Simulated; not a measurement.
All numbers below come from DFT PBE, scalar-relativistic, plane waves, PAW.

Structure of Li3Ga2:

```
Li Ga
1.0
     2.18615    1.26218    4.60501
    -2.18615    1.26218    4.60501
     0.00000   -2.52435    4.60501
Li Ga
3 2
Direct
  0.40365 0.40365 0.40365
  0.59635 0.59635 0.59635
  0.00000 0.00000 0.00000
  0.79931 0.79931 0.79931
  0.20069 0.20069 0.20069
```

Settings: cutoff 420 eV, Γ-centred mesh 12×12×12 on the computed 5-atom cell, Gaussian smearing of 0.10 eV; no spin polarisation.

Levels along Γ–T–H2 | H0–L–Γ–S0 | S2–F–Γ, in eV from the Fermi level, sorted by energy at each point. Points in fractions of the primitive reciprocal vectors: Γ (0.000 0.000 0.000), T (0.500 0.500 0.500), H2 (0.783 0.217 0.500), H0 (0.500 -0.217 0.217), L (0.500 0.000 0.000), S0 (0.358 -0.358 0.000), S2 (0.642 0.000 0.358), F (0.500 0.000 0.500).
```tsv
point	k (1/Å, with 2π)	band 14	band 15	band 16	band 17	band 18	band 19	band 20
Γ	0.000	-8.94	-2.21	-0.80	0.65	0.65	1.24	2.46
-	0.098	-8.93	-2.53	-0.43	0.63	0.63	1.26	2.46
-	0.195	-8.88	-3.09	0.28	0.59	0.59	1.36	2.41
-	0.292	-8.82	-3.64	0.55	0.55	0.90	1.67	2.25
-	0.390	-8.74	-4.11	0.52	0.52	1.16	2.01	2.01
-	0.487	-8.67	-4.46	0.52	0.52	1.27	1.79	1.79
-	0.585	-8.61	-4.69	0.52	0.52	1.33	1.63	1.63
T	0.682	-8.59	-4.77	0.52	0.52	1.35	1.57	1.57
-	0.798	-8.54	-4.75	-0.28	0.16	1.52	1.82	2.34
-	0.915	-8.41	-4.67	-1.29	-0.50	1.62	2.10	3.62
-	1.031	-8.20	-4.57	-2.19	-1.19	1.76	2.03	3.42
-	1.147	-7.90	-4.54	-2.84	-1.82	1.50	1.91	3.51
-	1.264	-7.53	-4.77	-3.06	-2.37	0.83	2.01	3.80
-	1.380	-7.11	-5.24	-2.87	-2.80	0.18	2.02	4.11
H2	1.496	-6.67	-5.74	-3.07	-2.46	-0.40	1.94	4.29
H0	1.496	-6.67	-5.74	-3.07	-2.46	-0.40	1.94	4.29
-	1.585	-6.37	-6.09	-3.13	-2.06	-0.79	1.86	4.26
-	1.674	-6.39	-6.13	-3.04	-1.61	-1.12	1.78	4.13
-	1.763	-6.64	-5.98	-2.76	-1.39	-1.11	1.71	3.86
-	1.852	-6.84	-5.90	-2.33	-1.61	-0.56	1.65	3.11
-	1.941	-6.98	-5.87	-1.84	-1.72	0.01	1.60	2.21
-	2.030	-7.07	-5.86	-1.86	-1.25	0.60	1.45	1.54
L	2.119	-7.10	-5.86	-1.89	-0.98	1.00	1.10	1.40
-	2.242	-7.35	-5.51	-1.89	-0.93	0.95	1.14	1.47
-	2.365	-7.79	-4.81	-1.86	-0.80	0.71	1.23	1.68
-	2.488	-8.19	-3.98	-1.77	-0.57	0.31	1.36	2.02
-	2.611	-8.52	-3.17	-1.57	-0.27	-0.09	1.54	2.49
-	2.734	-8.75	-2.57	-1.07	-0.42	0.09	1.70	3.02
-	2.857	-8.89	-2.29	-0.74	-0.11	0.46	1.68	2.73
Γ	2.979	-8.94	-2.21	-0.80	0.65	0.65	1.24	2.46
-	3.127	-8.87	-2.27	-0.77	-0.29	0.28	1.83	2.67
-	3.274	-8.66	-2.66	-1.06	-0.68	-0.45	2.12	2.59
-	3.421	-8.31	-3.50	-1.24	-1.21	-0.59	1.96	2.14
-	3.568	-7.84	-4.42	-1.96	-1.17	-0.67	1.67	1.97
-	3.715	-7.26	-5.24	-2.56	-1.16	-0.96	1.83	2.03
-	3.862	-6.61	-5.92	-2.99	-1.34	-1.25	2.29	2.44
S0	4.010	-6.45	-6.00	-3.17	-1.68	-1.40	2.78	3.12
S2	4.010	-6.45	-6.00	-3.17	-1.68	-1.40	2.78	3.12
-	4.068	-6.61	-5.80	-3.15	-1.78	-1.45	2.82	3.45
-	4.126	-6.75	-5.63	-3.07	-1.86	-1.50	2.63	3.80
-	4.184	-6.86	-5.51	-2.95	-1.93	-1.54	2.29	4.17
-	4.242	-6.95	-5.43	-2.81	-1.95	-1.58	1.90	4.56
-	4.300	-7.01	-5.38	-2.68	-1.95	-1.61	1.56	4.94
-	4.358	-7.05	-5.36	-2.60	-1.92	-1.62	1.32	5.31
F	4.417	-7.06	-5.35	-2.58	-1.91	-1.63	1.24	5.52
-	4.552	-7.28	-5.06	-2.58	-1.84	-1.48	1.27	5.13
-	4.687	-7.71	-4.44	-2.53	-1.63	-1.08	1.38	4.00
-	4.822	-8.13	-3.77	-2.30	-1.29	-0.56	1.55	2.99
-	4.957	-8.48	-3.20	-1.80	-0.83	-0.11	1.74	2.39
-	5.092	-8.73	-2.76	-1.06	-0.27	-0.10	1.87	2.55
-	5.228	-8.89	-2.39	-0.64	-0.01	0.32	1.78	2.57
Γ	5.363	-8.94	-2.21	-0.80	0.65	0.65	1.24	2.46
```

Timing: a run of the PBE single point behind this (5 atoms in its input) took 94 s of wall time on one thread of Arm Neoverse V2. The command was `dft run input.yaml --threads 1 --pin off --max-ram 2560MiB --backend cpu --events-out ev --progress --plain --runs-dir out`. The host was shared, so the time is rough. The program was a development build.
